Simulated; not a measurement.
**AgI: the effect of functional**

Crystal: AgI.

```
I Ag
1.0
     0.00000    3.25793    3.25793
     3.25793    0.00000    3.25793
     3.25793    3.25793    0.00000
I Ag
1 1
Direct
  0.75000 0.75000 0.75000
  0.00000 0.00000 0.00000
```

Measurements of this composition are mostly on another form, of space group No. 229.

The cell isn't the ideal one: volume scaled by 1.02.

Alike in all runs:

```yaml
Program: an electronic-structure code
Task: single point
Potentials_or_basis: all-electron LAPW, scalar-relativistic
Cutoff: 247 eV (chosen from the basis error)
Basis_error_allowed: 0.001 eV/atom
k_mesh: 7 × 7 × 7
Occupations: fermi-dirac, width 0.05 eV
Spin: no spin polarisation
```

| functional | gap on the mesh (eV) | pressure (GPa) |
| --- | --- | --- |
| LDA | 1.05 | -2.6 |
| PBEsol | ? | ? |
| r2SCAN | 1.83 | 0.9 |

Q: What does the run with functional PBEsol give?

A: gap on the mesh 1.20 eV; pressure -0.9 GPa.

Caveats: spin-orbit coupling is left out, which moves the levels of the heavy elements.

Runs at the PBE level aren't shown here.

Wall time of the runs with 2 atoms in the input: LDA single point, 11 s; PBEsol single point, 11 s; r2SCAN single point, 15 s. They ran on one thread of Intel Xeon at 2.7 GHz. This isn't a like-for-like benchmark. The hosts were shared with other jobs. The program was a development build.
